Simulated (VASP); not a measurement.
The system is SiF4.

```
Si F
1.0
    -2.70500    2.70500    2.70500
     2.70500   -2.70500    2.70500
     5.41000    5.41000    0.00000
Si F
2 8
Cartesian
  2.7845 7.7799 2.5016
  2.7845 2.3699 2.5016
  0.9106 1.0143 0.9814
  3.6156 3.7193 3.6864
  0.9106 -0.8467 4.5303
  3.6156 1.8583 1.8253
  1.7546 1.8583 3.6864
  4.4596 4.5633 0.9814
  1.7546 -1.6907 1.8253
  1.7546 3.7193 1.8253
```

The cell isn't the ideal one: atoms moved 0.5 Å in one direction.

Base run:

- Program: VASP 6.6.1
- Functional: PBE
- Potentials or basis: VASP PAW PBE potentials, release 64 (Si, F)
- Cutoff: 520 eV
- k mesh: 5 × 5 × 3
- Occupations: fermi-dirac, width 0.05 eV
- Spin: no spin polarisation

Its results: band gap on the k mesh 4.58 eV; pressure 20.4 GPa; largest force 47.703 eV/Å.

After a change of settings the same cell gave: band gap on the k mesh 4.92 eV; pressure 20.2 GPa; largest force 48.858 eV/Å. Which change was it?
A. functional from PBE to TPSS
B. functional from PBE to RPBE
C. functional from PBE to r2SCAN
D. functional from PBE to SCAN

A.

TPSS gives the wider gap, since meta-GGAs in the generalised Kohn-Sham scheme recover part of the derivative discontinuity.

Caveats: forces of over 1 eV/Å show positions far from the minimum, so gaps and moduli don't describe the material at rest (some runs); the PAW data sets were made with another functional, which shifts forces and pressure a little (some runs).

Timing: 11 timed runs behind this (inputs of 10 atoms) needed 5.6 to 20 min of wall time each (median 6.7 min), on one MPI rank of Intel Xeon Platinum 8488C (Sapphire Rapids). For example: PBE band structure, 6.7 min; RPBE band structure, 7.9 min; r2SCAN band structure, 19 min; TPSS band structure, 19 min; SCAN band structure, 20 min. Launch command: `mpirun -np 1 vasp_std > vasp.out`. Each time covers all that its run computed. The hosts were shared with other jobs.
